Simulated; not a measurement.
Runs of the program on YMnO3. It takes space group P6_3/mmc (No. 194, hexagonal). Conventional cell: a = 3.630 Å, b = 3.630 Å, c = 11.354 Å, α = 90.00°, β = 90.00°, γ = 120.00°. Y (site symmetry -3m) has 6 O at 2.32 Å as nearest neighbours. Mn (site symmetry -6m2) has 5 O at 1.85 to 2.10 Å as nearest neighbours. O (site symmetry 3m) has 1 Mn at 1.85 Å as nearest neighbours. Around O (site symmetry -6m2) lie 3 Mn at 2.10 Å. Measurements of this composition are mostly on another form, of space group No. 185.

```tsv
level	cutoff (eV)	gap on the mesh (eV)	pressure (GPa)	moment (μB)	relaxed volume (Å³/atom)
PBE	420	none	0.0	8.00	12.72
BLYP	420	0.02	0.0	8.00	13.09
PBEsol	420	none	0.0	8.00	(c)
RPBE	420	none	0.0	8.00	13.07
revPBE	420	none	0.0	8.00	(b)
r2SCAN	500	0.03	0.0	8.00	(a)
```

Alike in all rows: task relaxation of cell and atoms; potentials or basis built-in PAW; spin collinear, ferromagnetic start; cell relaxed; k mesh 8 × 8 × 3; smearing fermi-dirac 0.05 eV.

Problem. Fill in the values left out.

Solution. (a) 12.50; (b) 12.98; (c) 12.28.

Caveats: the plane-wave basis is chosen anew once the cell has moved, so the energies of steps on either side of that aren't comparable; only a ferromagnetic start was run, and an antiferromagnetic order may lie lower in energy; the PAW data sets come from PBE, with cores solved anew for the run's functional, which leaves a small shift of forces and pressure (some runs); semilocal functionals often make such compounds metallic where correlation or magnetic order opens a gap, which also shifts bond lengths (some runs); odd divisions of the mesh miss points on the zone boundary, where band edges often lie, so the gap on the mesh can be too wide (some runs); the magnetic or orbital state may not be the lowest (some runs).

A k mesh can miss the band edges, and the runs leave out spin-orbit coupling on Y.

A gap of «none» marks a metal or a gap under the smearing width.

Wall times with 10 atoms in the input: revPBE cell relaxation, 52 s; PBE cell relaxation, 56 s; RPBE cell relaxation, 61 s; PBEsol cell relaxation, 61 s; BLYP cell relaxation, 64 s; r2SCAN cell relaxation, 1.8 min. They ran on 4 threads of Intel Xeon Platinum 8259CL (Skylake/Cascade Lake). Launch command: `dft run input.yaml --threads 4 --pin off --max-ram 11264MiB --backend cpu --events-out ev --progress --plain --runs-dir out`. Each time covers all that its run computed. The hosts were shared, so the times are rough. The program was a development build.
